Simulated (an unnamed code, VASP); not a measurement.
Mn3Si: VASP beside the unnamed code

File INCAR:

```
PREC     = Accurate       # precision mode
ENCUT    = 520            # plane-wave cutoff, eV
EDIFF    = 1E-7           # SCF threshold, eV
ISMEAR   = 0              # smearing method
SIGMA    = 0.05           # smearing width, eV
LREAL    = False          # projectors in reciprocal space
LASPH    = True           # aspherical terms in the spheres
NELM     = 100            # most SCF steps
ALGO     = Normal         # electronic algorithm
ISIF     = 2              # what is computed and relaxed
LWAVE    = False          # write WAVECAR
LCHARG   = False          # write CHGCAR
GGA      = PE             # functional
NBANDS   = 30             # bands
```

KPOINTS

```
regular mesh
0
Gamma
  12 12 12
```

Contents of POSCAR:

```
Mn3Si
1.0
    0.0000000000      2.7855753091      2.7855753091
    2.7855753091      0.0000000000      2.7855753091
    2.7855753091      2.7855753091      0.0000000000
Mn Si
3 1
Direct
    0.5000000000      0.5000000000      0.5000000000
    0.2500000000      0.2500000000      0.2500000000
    0.7500000000      0.7500000000      0.7500000000
    0.0000000000      0.0000000000      0.0000000000
```

Input for the unnamed code:

```yaml
crystal:
  lattice:
    - [0.0, 2.7855753091, 2.7855753091]
    - [2.7855753091, 0.0, 2.7855753091]
    - [2.7855753091, 2.7855753091, 0.0]
  atoms:
    - { symbol: Mn, position: [0.5, 0.5, 0.5] }
    - { symbol: Mn, position: [0.25, 0.25, 0.25] }
    - { symbol: Mn, position: [0.75, 0.75, 0.75] }
    - { symbol: Si, position: [0.0, 0.0, 0.0] }
basis:
  ecutwfc: 420
  ecutrho_ratio: 4
kpoints:
  mp_grid: { grid: [12, 12, 12] }
  band_path:
    path:
      - [[0.0, 0.0, 0.0], [0.5, 0.0, 0.5], [0.625, 0.25, 0.625]]
      - [[0.375, 0.375, 0.75], [0.0, 0.0, 0.0], [0.5, 0.5, 0.5], [0.5, 0.25, 0.75], [0.5, 0.0, 0.5]]
    npoints: 14
hamiltonian:
  xc: pbe
scf:
  occupations: { method: gaussian, width: 0.05 }
  n_extra_bands: 18
output:
  forces: true
  stress: true
  eigenvalues: true
  populations: true
  dos: { projected: true, de: 0.02, nscf_kmesh: { grid: [18, 18, 18] } }
  bader: true
```

Alike in both runs: task single point; functional PBE; k mesh 12 × 12 × 12; occupations gaussian, width 0.05 eV; no spin polarisation.

|  | VASP | unnamed code |
| --- | --- | --- |
| version | VASP 6.6.1 | unnamed code |
| potentials or method | VASP PAW PBE potentials, release 64 (Mn_pv, Si) | scalar-relativistic, plane waves, PAW |
| plane-wave cutoff (eV) | 520 | 420 |
| valence electrons in the cell | 43 | 49 |

|  | VASP | unnamed code | unnamed code less VASP |
| --- | --- | --- | --- |
| gap on the k mesh at the Fermi level (eV) | none | none | - |
| pressure (GPa) | 0.0 | 0.0 | +0.04 |

A gap of «none» marks a metal or a gap that the smearing closes. The two sets of potentials don't hold the same shells in valence.

Spin polarisation is off, so any magnetic state and its effect on volume and gap are missing.

Run times:

- unnamed code: 71 s of wall time on 1 thread of an Intel Xeon Platinum 8259CL (Skylake/Cascade Lake), started by `dft run input.yaml --threads 1 --pin off --max-ram 2560MiB --backend cpu --events-out ev --progress --plain --runs-dir out`.

Each run was timed once on a host shared with other jobs, which can slow it. A run may also have computed things that aren't shown. The unnamed code was a development build.
